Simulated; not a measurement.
# AgI

The computed numbers are results of PBE, scalar-relativistic (no spin polarisation) in a plane-wave PAW code at 420 eV, 10×10×10 k-mesh, Gaussian smearing of 0.05 eV; PAW files: the program's generated set soft_2.

```
CELL_PARAMETERS angstrom
0.00000 3.07866 3.07866
3.07866 0.00000 3.07866
3.07866 3.07866 0.00000
ATOMIC_POSITIONS crystal
Ag 0.00000 0.00000 0.00000
I 0.50000 0.50000 0.50000
```

The chain of runs began from a cell as deposited in COD, expanded in volume.

The cell above was scaled in volume, its shape and atoms being fixed by the lattice's symmetry. Energies are counted from the cell above.

| V (Å³/atom) | ΔE (meV/atom) | P from the stress (GPa) |
| --- | --- | --- |
| 28.013 | 5.62 | 1.60 |
| 28.596 | 1.36 | 0.75 |
| 29.180 | 0.00 | 0.01 |
| 29.764 | 1.16 | -0.64 |
| 30.347 | 4.55 | -1.21 |

Problem. Do the energies and the pressures agree? Compare −ΔE/ΔV between neighbouring points (1 meV/Å³ = 0.1602 GPa) with the mean of their pressures.

Solution. 
| interval (Å³/atom) | −ΔE/ΔV (GPa) | mean P (GPa) |
| --- | --- | --- |
| 28.01 to 28.60 | 1.2 | 1.2 |
| 28.60 to 29.18 | 0.4 | 0.4 |
| 29.18 to 29.76 | -0.3 | -0.3 |
| 29.76 to 30.35 | -0.9 | -0.9 |
They differ by 0.01 GPa at most.

Problem. What do the two routes give for V0, B0 and B0′?

Solution. A third-order Birch–Murnaghan fit of the energies: V0 = 29.19 Å³/atom, B0 = 35 GPa, B0′ = 5.5. A polynomial of P in ln V, with B = −dP/d ln V at P = 0: V0 = 29.19 Å³/atom, B0 = 35 GPa, B0′ = 5.5.

B0·V0 = 34.6 GPa × 29.19 Å³ = 6.31 eV/atom sets the scale: near the minimum ΔE ≈ ½ B0 V0 x², with x = V/V0 − 1, and a pressure of 0.3 GPa squeezes the volume by about 1 %. At the ends of the curve: x = −4.0 % predicts 5.1 meV/atom and the run gives 5.6; x = +4.0 % predicts 5.0 meV/atom and the run gives 4.5. Compression costs more and expansion less than the parabola says, since the crystal stiffens as it shrinks; B0′ measures that.

These numbers lack spin–orbit coupling.

Timing: 5 of the runs behind this (PBE single point; inputs of 2 atoms) took 1.4 to 8.7 s of wall time each (median 1.4 s), on 2 threads of Arm Neoverse V2. Launch command: `dft run input.yaml --threads 2 --pin off --max-ram 2662MiB --backend cpu --events-out ev --progress --plain --runs-dir out`. The hosts were shared with other jobs. The program was a development build.
